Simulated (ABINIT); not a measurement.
Runs of ABINIT 10.8.3 (patched build) on TiSi. Symmetry: Cmmm, No. 65, orthorhombic system. The conventional cell has a = 3.632 Å, b = 4.235 Å, c = 3.804 Å, α = 90.00°, β = 90.00°, γ = 90.00°. Around Ti (site symmetry mmm) lie 8 Si at 2.63 to 2.85 Å and 4 Ti at 2.79 Å. Around Si (site symmetry mmm) lie 8 Ti at 2.63 to 2.85 Å and 4 Si at 2.79 Å. The cell comes from a database or a generator and needn't be the stable form of this composition.

| task | level | potentials or basis | cell | cell freedom (optcell) | cutoff smearing ecutsm (Ha) | optimiser (ionmov) | force stop (Ha/bohr) | gap on the mesh (eV) | pressure (GPa) | relaxed volume (Å³/atom) |
| --- | --- | --- | --- | --- | --- | --- | --- | --- | --- | --- |
| relaxation of cell and atoms | PBEsol | JTH PAW PBE v2.0 | relaxed | 2 | 0.5 | 2 | 0.0005 | none | 0.0 | (a) |
| single point | PBE | JTH PAW PBE v2.0 | as given | - | - | - | - | none | 0.3 | - |
| single point | PBE | JTH PAW PBE v2.0 | atoms moved at random, drawn with an rms of 0.05 Å | - | - | - | - | none | 0.3 | - |
| relaxation of cell and atoms | LDA | JTH PAW LDA v2.0 | relaxed | 2 | 0.5 | 2 | 0.0005 | none | 0.1 | 13.79 |

Alike in all rows: no spin polarisation; k mesh 10 × 10 × 7; cutoff (eV) 408; smearing fermi-dirac 0.05 eV.

**Question.** Fill in the values left out.

**Answer.** (a) 14.18.

Caveats: the PAW data sets were made with another functional, which shifts forces and pressure a little (some runs).

A gap of «none» marks a metal or a gap under the smearing width.

Wall time of the runs with 2 atoms in the input: PBE single point (2 runs), 41 s to 2.1 min each; PBEsol cell relaxation, 3.4 min; LDA cell relaxation, 3.4 min. They ran on one thread of Arm Neoverse V2. Launch command: `abinit run.abi > log 2>&1`. Each time covers all that its run computed. The hosts were shared with other jobs.
